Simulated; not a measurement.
The system is Mn3Si.

```
Mn Si
1.0
     0.00000    2.86100    2.86100
     2.86100    0.00000    2.86100
     2.86100    2.86100    0.00000
Mn Si
3 1
Direct
  0.75000 0.75000 0.75000
  0.25000 0.25000 0.25000
  0.50000 0.50000 0.50000
  0.00000 0.00000 0.00000
```

Alike in all runs: program unnamed; functional PBE; potentials or basis built-in PAW; cutoff 420 eV (not typed: the program's choice for these potentials); k mesh 8 × 8 × 8; occupations fermi-dirac, width 0.05 eV.

The same cell was started in several ways:

```tsv
start	free energy over the lowest (meV/atom)	net moment (μB)	site or absolute moments (μB)	gap
collinear spin, ferromagnetic start of up to 5.5 μB	0.0	1.01	Mn -0.84, +2.59; Si +0.04	none (metal or under the smearing width)
collinear spin, random start of up to 0.91 μB	0.0	1.01	Mn -0.84, +2.59; Si +0.04	none (metal or under the smearing width)
no spin polarisation	143.9	-	-	none (metal or under the smearing width)
collinear spin, ferrimagnetic start of up to 4 μB	0.0	1.01	Mn -0.84, +2.59; Si +0.04	none (metal or under the smearing width)
collinear spin, ferromagnetic start of up to 4 μB	0.0	1.01	Mn -0.84, +2.59; Si +0.04	none (metal or under the smearing width)
collinear spin, antiferromagnetic start of up to 4 μB	0.0	1.01	Mn -0.84, +2.59; Si +0.04	none (metal or under the smearing width)
```

Allowing spin polarisation gains 144 meV/atom. A still lower state may exist.

Caveats: the starting moments weren't kept (some runs).

Run times: 6 timed runs behind this (PBE single point; inputs of 4 atoms) took 2.2 to 27 s of wall time each (median 15 s), on 2 threads of Arm Neoverse N1 or Arm Neoverse V1. Launch command: `dft run input.yaml --threads 2 --pin off --max-ram 5632MiB --backend cpu --events-out ev --progress --plain --runs-dir out`. The hosts were shared, so the times are rough. The program was a development build.
